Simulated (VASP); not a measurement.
# RbCl (Fm-3m) in VASP: further runs

The runs below take RbCl through single point, relaxation of cell and atoms, with PBE+D3(BJ).

All numbers are computed with VASP 6.6.1; they aren't measurements. Logs are shortened: lines on timing, memory, paths and dates and some standing lists are left out, and cuts for length are marked.

## Step 1: The crystal as given

Symmetry: Fm-3m, No. 225, cubic system. The conventional cell has a = 6.587 Å, b = 6.587 Å, c = 6.587 Å, α = 90.00°, β = 90.00°, γ = 90.00°. Rb (site symmetry m-3m) is surrounded by 6 Cl at 3.29 Å. Cl (site symmetry m-3m) is surrounded by 6 Rb at 3.29 Å.

## Step 2: Single point, PBE+D3(BJ)

Input file INCAR:

```
  PREC = Accurate
  ENCUT = 520
  EDIFF = 1E-7
  ISMEAR = 0
  SIGMA = 0.02
  LREAL = F
  LASPH = T
  NELM = 80
  ALGO = Normal
  ISIF = 2
  LWAVE = F
  LCHARG = F
  GGA = PE
  IVDW = 12
  NBANDS = 15
```

Input file KPOINTS:

```
Automatic mesh
0
Gamma
  6 6 6
```

Input file POSCAR:

```
RbCl
1.0
    0.0000000000      3.2936093610      3.2936093610
    3.2936093610      0.0000000000      3.2936093610
    3.2936093610      3.2936093610      0.0000000000
Rb Cl
1 1
Direct
    0.0000000000      0.0000000000      0.0000000000
    0.5000000000      0.5000000000      0.5000000000
```

Potentials or basis: VASP PAW PBE potentials, release 64 (Rb_sv, Cl).

Command:

```
cat potpaw_PBE.64/Rb_sv/POTCAR potpaw_PBE.64/Cl/POTCAR > POTCAR
mpirun -np 1 vasp_std > vasp.out
```

OUTCAR:

```text
PREC = Accurate
   ENCUT = 520
   EDIFF = 1E-7
   ISMEAR = 0
   LREAL = F
   LASPH = T
   NELM = 80
   ISIF = 2
   GGA = PE
   IVDW = 12
 IVDW          = 12

 ion  position               nearest neighbor table
   1  0.000  0.000  0.000-   2 3.29   2 3.29   2 3.29   2 3.29   2 3.29   2 3.29
   2  0.500  0.500  0.500-   1 3.29   1 3.29   1 3.29   1 3.29   1 3.29   1 3.29

  LATTYP: Found a face centered cubic cell.
 ALAT       =     6.5872187220

  Lattice vectors:

 A1 = (   0.0000000000,   3.2936093610,   3.2936093610)
 A2 = (   3.2936093610,   0.0000000000,   3.2936093610)
 A3 = (   3.2936093610,   3.2936093610,   0.0000000000)

Analysis of symmetry for initial positions (statically):
=====================================================================
 Subroutine PRICEL returns:
 Original cell was already a primitive cell.

 Routine SETGRP: Setting up the symmetry group for a
 face centered cubic supercell.

 Subroutine GETGRP returns: Found 48 space group operations
 (whereof 48 operations were pure point group operations)
 out of a pool of 48 trial point group operations.

The static configuration has the point symmetry O_h .

Analysis of symmetry for dynamics (positions and initial velocities):
=====================================================================
 Subroutine PRICEL returns:
 Original cell was already a primitive cell.

 Routine SETGRP: Setting up the symmetry group for a
 face centered cubic supercell.

 Subroutine GETGRP returns: Found 48 space group operations
 (whereof 48 operations were pure point group operations)
 out of a pool of 48 trial point group operations.

The dynamic configuration has the point symmetry O_h .

 Subroutine INISYM returns: Found 48 space group operations
 (whereof 48 operations are pure point group operations),
 and found     1 'primitive' translations

----------------------------------------------------------------------------------------

                                     Primitive cell

  volume of cell :      71.4572

  direct lattice vectors                    reciprocal lattice vectors
     0.000000000  3.293609361  3.293609361    -0.151809139  0.151809139  0.151809139
     3.293609361  0.000000000  3.293609361     0.151809139 -0.151809139  0.151809139
     3.293609361  3.293609361  0.000000000     0.151809139  0.151809139 -0.151809139

  length of vectors
     4.657867027  4.657867027  4.657867027     0.262941141  0.262941141  0.262941141

  position of ions in fractional coordinates (direct lattice)
[... 81 lines left out ...]
   NELECT =      16.0000    total number of electrons
   NUPDOWN=      -1.0000    fix difference up-down
   EMIN   =  10.00;   EMAX   =-10.00  energy-range for DOS
   EFERMI =   0.00;   METHOD = LEGACY
   ISMEAR =     0;   SIGMA  =   0.02  broadening in eV -4-tet -1-fermi 0-gaus
   EFERMI_NEDOS =   21; number of points for ismear=-14 and -15
   IALGO  =     38    algorithm
   IMIX   =      4    mixing-type and parameters
     AMIX     =   0.40;   BMIX     =  1.00
     AMIX_MAG =   1.60;   BMIX_MAG =  1.00
  volume/ion in A,a.u.               =      35.73       241.11
  Fermi-wavevector in a.u.,A,eV,Ry     =   0.994106  1.878588 13.445916  0.988247
  Thomas-Fermi vector in A             =   2.126034
   LORBIT       =      0    0 simple, 1 ext, 2 COOP (PROOUT), +10 PAW based schemes
   GGA     = PE    functional components
   LHFCALC =     F    Hartree Fock is set to
   AEXX    =    0.0000 exact exchange contribution
   IVDW    =    12    specifies the selected vdW correction
   LEPSILON=     F    determine dielectric tensor
   LRPA    =     F    only Hartree local field effects (RPA)
 non-spin polarized calculation
 Gauss-broadening in eV      SIGMA  =   0.02
  energy-cutoff  :      520.00
  volume of cell :       71.46
 maximum number of plane-waves:      1964
 NGX is ok and might be reduce to    36
   NGX = 17   NGY = 17   NGZ = 17

 number of electron      16.0000002 magnetization

 Free energy of the ion-electron system (eV)
  ---------------------------------------------------
  ext. energy  EPLUGINS =         0.00000000
  ---------------------------------------------------
  free energy    TOTEN  =        -6.66625937 eV

  energy without entropy =       -6.66625937  energy(sigma->0) =       -6.66625937

 E-fermi :  -1.7572     XC(G=0):  -7.3410

 val. band max:       -1.8882618778   @ k =   0.0000   0.0000   0.0000
 cond. band min:       3.1008910746   @ k =   0.0000   0.0000   0.0000
 fundamental gap:      4.9891529524
 Fermi energy:        -1.7571758839

 k-point     1 :       0.0000    0.0000    0.0000
  band No.  band energies     occupation
      1     -25.8170      2.00000
      2     -13.8837      2.00000
      3      -9.8659      2.00000
      4      -9.8659      2.00000
      5      -9.8659      2.00000
      6      -1.8883      2.00000
      7      -1.8883      2.00000
      8      -1.8883      2.00000
      9       3.1009      0.00000
     10       6.1040      0.00000
     11       6.1040      0.00000
     12       6.1040      0.00000
     13       7.0856      0.00000
     14       7.0856      0.00000
[... 257 lines left out ...]
      2     -13.8603      2.00000
      3     -10.0818      2.00000
      4     -10.0045      2.00000
      5      -9.8824      2.00000
      6      -2.2456      2.00000
      7      -2.1738      2.00000
      8      -2.0669      2.00000
      9       5.0173      0.00000
     10       6.6645      0.00000
     11       6.9081      0.00000
     12       7.9485      0.00000
     13       8.9534      0.00000
     14       9.8549      0.00000
     15      10.3666      0.00000

------------------------ aborting loop because EDIFF is reached ----------------------------------------

 Edisp (eV)   -0.36256

 E8    (eV) :    -0.1739

  FORCE on cell =-STRESS in cart. coord.  units (eV):
  Direction    XX          YY          ZZ          XY          YZ          ZX
  --------------------------------------------------------------------------------------
  -------------------------------------------------------------------------------------
  Total       0.00560     0.00560     0.00560    -0.00000     0.00000     0.00000
  in kB       0.12564     0.12564     0.12564    -0.00000     0.00000     0.00000
  external pressure =        0.13 kB  Pullay stress =        0.00 kB

 VOLUME and BASIS-vectors are now :
 -----------------------------------------------------------------------------
  energy-cutoff  :      520.00
  volume of cell :       71.46
      direct lattice vectors                 reciprocal lattice vectors
     0.000000000  3.293609361  3.293609361    -0.151809139  0.151809139  0.151809139
     3.293609361  0.000000000  3.293609361     0.151809139 -0.151809139  0.151809139
     3.293609361  3.293609361  0.000000000     0.151809139  0.151809139 -0.151809139

 POSITION                                       TOTAL-FORCE (eV/Angst)
 -----------------------------------------------------------------------------------
      0.00000      0.00000      0.00000        -0.000000      0.000000     -0.000000
      3.29361      3.29361      3.29361         0.000000     -0.000000      0.000000
 -----------------------------------------------------------------------------------
    total drift:                                0.000000      0.000000      0.000000

  FREE ENERGIE OF THE ION-ELECTRON SYSTEM (eV)
  ---------------------------------------------------
  free  energy   TOTEN  =        -7.0288237104 eV

  energy  without entropy=       -7.0288237104  energy(sigma->0) =       -7.02882371
```

OSZICAR:

```text
N       E                     dE             d eps       ncg     rms          rms(c)
DAV:   1     0.852758519843E+02    0.85276E+02   -0.68988E+03   480   0.924E+02
DAV:   2    -0.125640003049E+01   -0.86532E+02   -0.79520E+02   689   0.175E+02
DAV:   3    -0.687939692596E+01   -0.56230E+01   -0.55945E+01   641   0.451E+01
DAV:   4    -0.702864970901E+01   -0.14925E+00   -0.14923E+00   741   0.716E+00
DAV:   5    -0.702946959344E+01   -0.81988E-03   -0.81988E-03   648   0.539E-01    0.317E+00
DAV:   6    -0.667269908225E+01    0.35677E+00   -0.49766E-01   571   0.345E+00    0.242E+00
DAV:   7    -0.665044283181E+01    0.22256E-01   -0.11964E-01   662   0.184E+00    0.144E+00
DAV:   8    -0.666450610582E+01   -0.14063E-01   -0.17615E-02   579   0.806E-01    0.168E-01
DAV:   9    -0.666562226499E+01   -0.11162E-02   -0.13355E-03   613   0.198E-01    0.101E-01
DAV:  10    -0.666623629957E+01   -0.61403E-03   -0.54202E-04   522   0.145E-01    0.147E-02
DAV:  11    -0.666625348789E+01   -0.17188E-04   -0.24618E-05   613   0.323E-02    0.112E-02
DAV:  12    -0.666625932541E+01   -0.58375E-05   -0.12033E-05   522   0.205E-02    0.347E-03
DAV:  13    -0.666625937309E+01   -0.47674E-07   -0.25050E-07   655   0.321E-03
   1 F= -.70288237E+01 E0= -.70288237E+01  d E =-.345402E-22
```

stdout:

```text
POSCAR found type information on POSCAR RbCl
 POSCAR found :  2 types and       2 ions
 scaLAPACK will be used
 LDA part: xc-table for (Slater+PW92), standard interpolation
 POSCAR, INCAR and KPOINTS ok, starting setup
 FFT: planning ... GRIDC
 FFT: planning ... GRID_SOFT
 FFT: planning ... GRID
 WAVECAR not read
 entering main loop
```

Wall time 16 s (1 thread of Intel Xeon 6975P-C, shared host); peak memory 0.21 GiB.

What came out:

```yaml
Free_energy: -7.0288 eV
Pressure: 0.0 GPa
Band_gap_on_the_k_mesh: 4.99 eV, direct
Dispersion_energy_per_atom: -0.181 eV
```

(Part 1 of 2 ends here.)
